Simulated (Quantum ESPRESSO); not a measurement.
# LaSb (Fm-3m) in Quantum ESPRESSO: notebook, part 3 of 3

Quantum ESPRESSO 7.5. Earlier steps stand in the parts before.

## 4. Phonons, PBEsol

Input file pw.in:

```
&CONTROL
  calculation = 'scf'
  prefix = 'pwscf'
  outdir = './tmp'
  pseudo_dir = './pseudo'
  tprnfor = .true.
  tstress = .true.
  disk_io = 'low'
/
&SYSTEM
  ibrav = 0
  nat = 2
  ntyp = 2
  ecutwfc = 45
  ecutrho = 360
  nbnd = 20
  occupations = 'smearing'
  smearing = 'mv'
  degauss = 0.01469973
/
&ELECTRONS
  conv_thr = 4d-10
  electron_maxstep = 120
  mixing_beta = 0.5
/
ATOMIC_SPECIES
La   138.9055 la_pbesol_v1.uspp.F.UPF
Sb   121.7600 sb_pbesol_v1.4.uspp.F.UPF
CELL_PARAMETERS angstrom
   0.0000000000    3.2450000000    3.2450000000
   3.2450000000    0.0000000000    3.2450000000
   3.2450000000    3.2450000000    0.0000000000
ATOMIC_POSITIONS crystal
La     0.0000000000    0.0000000000    0.0000000000
Sb     0.5000000000    0.5000000000    0.5000000000
K_POINTS automatic
7 7 7 0 0 0
```

Input file relax.in:

```
&CONTROL
  calculation = 'vc-relax'
  prefix = 'pwscf'
  outdir = './tmp'
  pseudo_dir = './pseudo'
  tprnfor = .true.
  tstress = .true.
  disk_io = 'low'
  nstep = 40
  forc_conv_thr = 0.0001
  etot_conv_thr = 1d-06
/
&SYSTEM
  ibrav = 0
  nat = 2
  ntyp = 2
  ecutwfc = 45
  ecutrho = 360
  nbnd = 20
  occupations = 'smearing'
  smearing = 'mv'
  degauss = 0.01469973
/
&ELECTRONS
  conv_thr = 4d-10
  electron_maxstep = 120
  mixing_beta = 0.5
/
&IONS
  ion_dynamics = 'bfgs'
/
&CELL
  cell_dynamics = 'bfgs'
  press = 0
  press_conv_thr = 0.2
/
ATOMIC_SPECIES
La   138.9055 la_pbesol_v1.uspp.F.UPF
Sb   121.7600 sb_pbesol_v1.4.uspp.F.UPF
CELL_PARAMETERS angstrom
   0.0000000000    3.2450000000    3.2450000000
   3.2450000000    0.0000000000    3.2450000000
   3.2450000000    3.2450000000    0.0000000000
ATOMIC_POSITIONS crystal
La     0.0000000000    0.0000000000    0.0000000000
Sb     0.5000000000    0.5000000000    0.5000000000
K_POINTS automatic
7 7 7 0 0 0
```

Input file scf2.in:

```
&CONTROL
  calculation = 'scf'
  prefix = 'pwscf'
  outdir = './tmp'
  pseudo_dir = './pseudo'
  tprnfor = .true.
  tstress = .true.
  disk_io = 'low'
/
&SYSTEM
  ibrav = 0
  nat = 2
  ntyp = 2
  ecutwfc = 45
  ecutrho = 360
  nbnd = 20
  occupations = 'smearing'
  smearing = 'mv'
  degauss = 0.01469973
/
&ELECTRONS
  conv_thr = 1d-13
  electron_maxstep = 120
  mixing_beta = 0.5
  startingpot = 'file'
  startingwfc = 'file'
/
ATOMIC_SPECIES
La   138.9055 la_pbesol_v1.uspp.F.UPF
Sb   121.7600 sb_pbesol_v1.4.uspp.F.UPF
CELL_PARAMETERS angstrom
   0.0000000000    3.2248718399    3.2248718399
   3.2248718399    0.0000000000    3.2248718399
   3.2248718399    3.2248718399    0.0000000000
ATOMIC_POSITIONS crystal
La     0.0000000000    0.0000000000    0.0000000000
Sb     0.5000000000    0.5000000000    0.5000000000
K_POINTS automatic
7 7 7 0 0 0
```

Input file ph.in:

```
phonons of LaSb
&INPUTPH
  prefix = 'pwscf'
  outdir = './tmp'
  tr2_ph = 1d-18
  fildyn = 'dyn'
  niter_ph = 90
  alpha_mix(1) = 0.4
/
0.0000000000 0.0000000000 0.0000000000
```

Input file dynmat.in:

```
&INPUT
  fildyn = 'dyn'
  asr = 'crystal'
  filout = 'dynmat.disp'
  fileig = 'dynmat.eig'
/
```

Potentials or basis: GBRV 1.5 PBEsol.

Started as:

```
> OMP_NUM_THREADS=1 mpirun -n 4 pw.x -nk 4 -in pw.in > pw.out
> OMP_NUM_THREADS=1 mpirun -n 4 pw.x -nk 4 -in relax.in > relax.out
> OMP_NUM_THREADS=1 mpirun -n 4 pw.x -nk 4 -in scf2.in > scf2.out
> OMP_NUM_THREADS=1 mpirun -n 4 ph.x -nk 4 -in ph.in > ph.out
> OMP_NUM_THREADS=1 mpirun -n 1 dynmat.x -in dynmat.in > dynmat.out
```

pw.out:

```text
This program is part of the open-source Quantum ESPRESSO suite
     for quantum simulation of materials; please cite
         "P. Giannozzi et al., J. Phys.:Condens. Matter 21 395502 (2009);
         "P. Giannozzi et al., J. Phys.:Condens. Matter 29 465901 (2017);
         "P. Giannozzi et al., J. Chem. Phys. 152 154105 (2020);
     in publications or presentations arising from this work. More details at

     Message from routine setup:
     using ibrav=0 with symmetry is DISCOURAGED, use correct ibrav instead

     K-points division:     npool     =       4
     Subspace diagonalization in iterative solution of the eigenvalue problem:
     a serial algorithm will be used

     G-vector sticks info
     --------------------
     sticks:   dense  smooth     PW     G-vecs:    dense   smooth      PW
     Sum        1879     931    283                53377    18883    3119

     Using Slab Decomposition

     bravais-lattice index     =            0
     lattice parameter (alat)  =       8.6722  a.u.
     unit-cell volume          =     461.1802 (a.u.)^3
     number of atoms/cell      =            2
     number of atomic types    =            2
     number of electrons       =        26.00
     number of Kohn-Sham states=           20
     kinetic-energy cutoff     =      45.0000  Ry
     charge density cutoff     =     360.0000  Ry
     scf convergence threshold =      4.0E-10
     mixing beta               =       0.5000
     number of iterations used =            8  plain     mixing
     Exchange-correlation= SLA  PW   PSX  PSC
                           (   1   4  10   8   0   0   0)

     celldm(1)=   8.672186  celldm(2)=   0.000000  celldm(3)=   0.000000
     celldm(4)=   0.000000  celldm(5)=   0.000000  celldm(6)=   0.000000

     crystal axes: (cart. coord. in units of alat)
               a(1) = (   0.000000   0.707107   0.707107 )
               a(2) = (   0.707107   0.000000   0.707107 )
               a(3) = (   0.707107   0.707107   0.000000 )

     reciprocal axes: (cart. coord. in units 2 pi/alat)
               b(1) = ( -0.707107  0.707107  0.707107 )
               b(2) = (  0.707107 -0.707107  0.707107 )
               b(3) = (  0.707107  0.707107 -0.707107 )

     PseudoPot. # 1 for La read from file:
     la_pbesol_v1.uspp.F.UPF
     Pseudo is Ultrasoft + core correction, Zval = 11.0
     Generated by new atomic code, or converted to UPF format
     Using radial grid of  995 points,  8 beta functions with:
                l(1) =   0
                l(2) =   0
                l(3) =   1
                l(4) =   1
                l(5) =   2
                l(6) =   2
                l(7) =   3
                l(8) =   3
     Q(r) pseudized with  8 coefficients,  rinner =    1.700   1.700   1.700
                                                       1.700   1.700   1.700
                                                       1.700

     PseudoPot. # 2 for Sb read from file:
     sb_pbesol_v1.4.uspp.F.UPF
     Pseudo is Ultrasoft + core correction, Zval = 15.0
     Generated by new atomic code, or converted to UPF format
     Using radial grid of  891 points,  6 beta functions with:
                l(1) =   0
                l(2) =   0
                l(3) =   1
                l(4) =   1
                l(5) =   2
                l(6) =   2
     Q(r) pseudized with  8 coefficients,  rinner =    1.350   1.350   1.350
                                                       1.350   1.350

     atomic species   valence    mass     pseudopotential
     La               11.00   138.90550     La( 1.00)
     Sb               15.00   121.76000     Sb( 1.00)

     48 Sym. Ops., with inversion, found

   Cartesian axes

     site n.     atom                  positions (alat units)
         1        La     tau(   1) = (   0.0000000   0.0000000   0.0000000  )
         2        Sb     tau(   2) = (   0.7071068   0.7071068   0.7071068  )

     number of k points=    20  Marzari-Vanderbilt smearing, width (Ry)=  0.0147
                       cart. coord. in units 2pi/alat
        k(    1) = (   0.0000000   0.0000000   0.0000000), wk =   0.0058309
        k(    2) = (   0.1010153   0.1010153  -0.1010153), wk =   0.0466472
        k(    3) = (   0.2020305   0.2020305  -0.2020305), wk =   0.0466472
        k(    4) = (   0.3030458   0.3030458  -0.3030458), wk =   0.0466472
        k(    5) = (   0.2020305  -0.0000000   0.0000000), wk =   0.0349854
        k(    6) = (   0.3030458   0.1010153  -0.1010153), wk =   0.1399417
[... 12 lines left out ...]
        k(   19) = (  -0.1010153  -0.5050763   0.7071068), wk =   0.1399417
        k(   20) = (   0.0000000  -0.4040610   0.6060915), wk =   0.1399417

     Dense  grid:    53377 G-vectors     FFT dimensions: (  54,  54,  54)

     Smooth grid:    18883 G-vectors     FFT dimensions: (  40,  40,  40)

     Check: negative core charge=   -0.000002

     Initial potential from superposition of free atoms

     starting charge      24.9706, renormalised to      26.0000

     negative rho (up, down):  7.974E-02 0.000E+00
     Starting wfcs are   29 randomized atomic wfcs

     Self-consistent Calculation

     iteration #  1     ecut=    45.00 Ry     beta= 0.50
     Davidson diagonalization with overlap
     ethr =  1.00E-02,  avg # of iterations =  2.1

     negative rho (up, down):  6.776E-02 0.000E+00
[... 13 lines left out ...]
     iteration #  3     ecut=    45.00 Ry     beta= 0.50
     Davidson diagonalization with overlap
     ethr =  9.98E-05,  avg # of iterations =  5.5
     Minimization algorithm failed to find Fermi energy: reverting to bisection
     Possible cause: smearing is larger than the electronic band-gap.

     negative rho (up, down):  5.915E-02 0.000E+00

     total energy              =    -286.97438924 Ry
     estimated scf accuracy    <       0.00220239 Ry
[... 73 lines left out ...]
     iteration # 12     ecut=    45.00 Ry     beta= 0.50
     Davidson diagonalization with overlap
     ethr =  1.86E-12,  avg # of iterations =  3.5

     negative rho (up, down):  5.687E-02 0.000E+00

     End of self-consistent calculation

          k = 0.0000 0.0000 0.0000 (  2397 PWs)   bands (ev):

   -22.8652 -17.9139 -17.9139 -17.8855 -17.8855 -17.8855  -6.4271  -6.4271
    -6.4271   0.7284   9.9447   9.9447   9.9447  10.9587  10.9587  10.9588
    11.6803  11.6803  11.8090  12.2110

          k = 0.1010 0.1010-0.1010 (  2340 PWs)   bands (ev):
[... 13 lines left out ...]
   -22.8478 -17.9157 -17.9157 -17.8849 -17.8839 -17.8839  -6.7542  -6.4318
    -6.4318   1.9690   6.5814   8.1148   8.1148  11.5762  11.8976  11.8976
    12.1131  12.1131  12.1799  12.2220

          k = 0.2020-0.0000 0.0000 (  2337 PWs)   bands (ev):

   -22.8608 -17.9145 -17.9135 -17.8856 -17.8849 -17.8849  -6.4839  -6.4454
    -6.4454   0.9886   8.4475   9.5838   9.5838  10.5033  11.5420  11.5420
    11.7645  11.9841  11.9880  12.2490

          k = 0.3030 0.1010-0.1010 (  2339 PWs)   bands (ev):
[... 25 lines left out ...]
   -22.8570 -17.9151 -17.9137 -17.8852 -17.8848 -17.8846  -6.5640  -6.4656
    -6.4190   1.2361   8.0170   8.6922   9.1019  11.2554  11.2653  11.7384
    11.9172  12.0799  12.0833  12.2126

          k = 0.4041-0.0000 0.0000 (  2365 PWs)   bands (ev):

   -22.8520 -17.9129 -17.9124 -17.8861 -17.8837 -17.8837  -6.5930  -6.4872
    -6.4872   1.3470   7.5181   9.3712   9.3712   9.8518  11.9148  11.9665
    11.9665  12.0172  12.1256  12.3915

          k = 0.5051 0.1010-0.1010 (  2356 PWs)   bands (ev):
[... 7 lines left out ...]
   -22.8450 -17.9143 -17.9097 -17.8852 -17.8834 -17.8830  -6.6704  -6.5624
    -6.4781   1.6706   7.4672   8.2181   8.5496  10.9866  11.9140  11.9274
    12.0544  12.0879  12.1759  12.2055

          k = 0.0000-0.4041 0.4041 (  2333 PWs)   bands (ev):

   -22.8462 -17.9154 -17.9111 -17.8844 -17.8841 -17.8835  -6.6648  -6.5661
    -6.4465   1.7750   7.0867   8.2433   8.3474  11.7164  11.7628  11.7892
    12.0145  12.1101  12.1722  12.1910

          k = 0.6061-0.0000 0.0000 (  2349 PWs)   bands (ev):

   -22.8460 -17.9125 -17.9069 -17.8864 -17.8825 -17.8825  -6.6653  -6.5212
    -6.5212   1.3301   8.0051   9.4192   9.4192   9.4659  11.9855  12.0168
    12.0607  12.0607  12.1707  12.5248

          k =-0.0000-0.6061 0.6061 (  2356 PWs)   bands (ev):

   -22.8449 -17.9130 -17.9066 -17.8861 -17.8827 -17.8825  -6.6602  -6.5569
    -6.5133   1.4072   8.1889   8.5524   9.1168  10.1334  11.9747  11.9964
    12.0617  12.0745  12.1752  12.2744

          k = 0.4041 0.2020 0.0000 (  2359 PWs)   bands (ev):

   -22.8498 -17.9145 -17.9124 -17.8854 -17.8839 -17.8836  -6.6406  -6.5114
    -6.4514   1.5602   7.3226   8.5240   8.7304  10.8597  11.8986  11.9373
    11.9813  12.0897  12.1506  12.2158

          k =-0.2020-0.4041 0.6061 (  2352 PWs)   bands (ev):
[... 7 lines left out ...]
   -22.8452 -17.9136 -17.9079 -17.8857 -17.8832 -17.8825  -6.6514  -6.5486
    -6.5182   1.5081   7.9025   8.5401   8.6130  10.6755  11.9045  12.0147
    12.0444  12.0807  12.1728  12.2236

          k = 0.0000-0.4041 0.6061 (  2335 PWs)   bands (ev):

   -22.8444 -17.9144 -17.9081 -17.8848 -17.8839 -17.8825  -6.6130  -6.6104
    -6.5076   1.6247   7.7356   8.2544   8.4364  11.2688  11.6992  12.0108
    12.0403  12.0936  12.1750  12.1868

     the Fermi energy is     9.6198 ev

!    total energy              =    -286.97464613 Ry
     estimated scf accuracy    <          3.1E-12 Ry
     smearing contrib. (-TS)   =       0.00043936 Ry
     internal energy E=F+TS    =    -286.97508549 Ry

     The total energy is F=E-TS. E is the sum of the following terms:
     one-electron contribution =     -97.67637464 Ry
     hartree contribution      =      61.84683452 Ry
     xc contribution           =     -92.47602881 Ry
     ewald contribution        =    -158.66951655 Ry

     convergence has been achieved in  12 iterations

     negative rho (up, down):  5.687E-02 0.000E+00

     Forces acting on atoms (cartesian axes, Ry/au):

     atom    1 type  1   force =     0.00000000   -0.00000000    0.00000000
     atom    2 type  2   force =    -0.00000000    0.00000000   -0.00000000

     Total force =     0.000000     Total SCF correction =     0.000000

     Computing stress (Cartesian axis) and pressure

     negative rho (up, down):  5.687E-02 0.000E+00
          total   stress  (Ry/bohr**3)                   (kbar)     P=      -10.32
  -0.00007018   0.00000000   0.00000000          -10.32        0.00        0.00
   0.00000000  -0.00007018  -0.00000000            0.00      -10.32       -0.00
   0.00000000  -0.00000000  -0.00007018            0.00       -0.00      -10.32

=------------------------------------------------------------------------------=
   JOB DONE.
=------------------------------------------------------------------------------=
```

Run time: 3.3 min. Hardware: 4 MPI ranks of Arm Neoverse V2, shared host; peak memory 0.8 GiB.

What came out:

```yaml
Free_energy: -3904.4923 eV
Relaxed_volume: 33.54 Å³/atom
Relaxed_cell: a = 4.561 Å, b = 4.561 Å, c = 4.561 Å, α = 60.00°, β = 60.00°, γ = 60.00°
Space_group_after_relaxing_to_0.05_Å: Fm-3m (No. 225)
Pressure_after_relaxing: 0.0 GPa
Band_gap_on_the_k_mesh: none (metal or under the smearing width)
Highest_phonon_frequency_at_Γ: 119 cm⁻¹
```

The path:
```tsv
step	energy change (eV)	largest force (eV/Å)	pressure (GPa)	volume (Å³)
1	0.0000	0.0000	-1.03	68.34
2	-0.0020	0.0000	-0.74	67.98
3	-0.0038	0.0000	-0.31	67.44
4	-0.0041	0.0000	0.01	67.06
5	-0.0041	0.0000	0.00	67.08
```

Final structure:
```
La Sb
1.0
     0.00000    3.22487    3.22487
     3.22487    0.00000    3.22487
     3.22487    3.22487    0.00000
La Sb
1 1
Direct
  0.00000 0.00000 0.00000
  0.50000 0.50000 0.50000
```

Phonon frequencies in cm⁻¹ (negative: imaginary):
```csv
q point,frequencies
"(0.000, 0.000, 0.000)",-6 -6 -6 119 119 119
```

Optical modes at Γ, degenerate ones joined:
| cm⁻¹ | components | symmetry | active in |
| --- | --- | --- | --- |
| 119 | 3 | T1u | IR |

Spin-orbit coupling is left out, which matters for the levels of La, Sb.

## 5. Overview

```csv
level,potentials or basis,form of the LDA correlation,gap on the mesh (eV),pressure (GPa)
LDA,GBRV 1.5 LDA,PZ81,none,0.0
PBE,GBRV 1.5 PBE,-,none,0.0
PBEsol,GBRV 1.5 PBEsol,-,none,0.0
```

Alike in all rows: task phonons; no spin polarisation; cell relaxed; k mesh 7 × 7 × 7; cutoff (eV) 612; smearing cold 0.2 eV.

Total energies depend on the potentials used, so only differences within one code and one set of settings carry meaning.
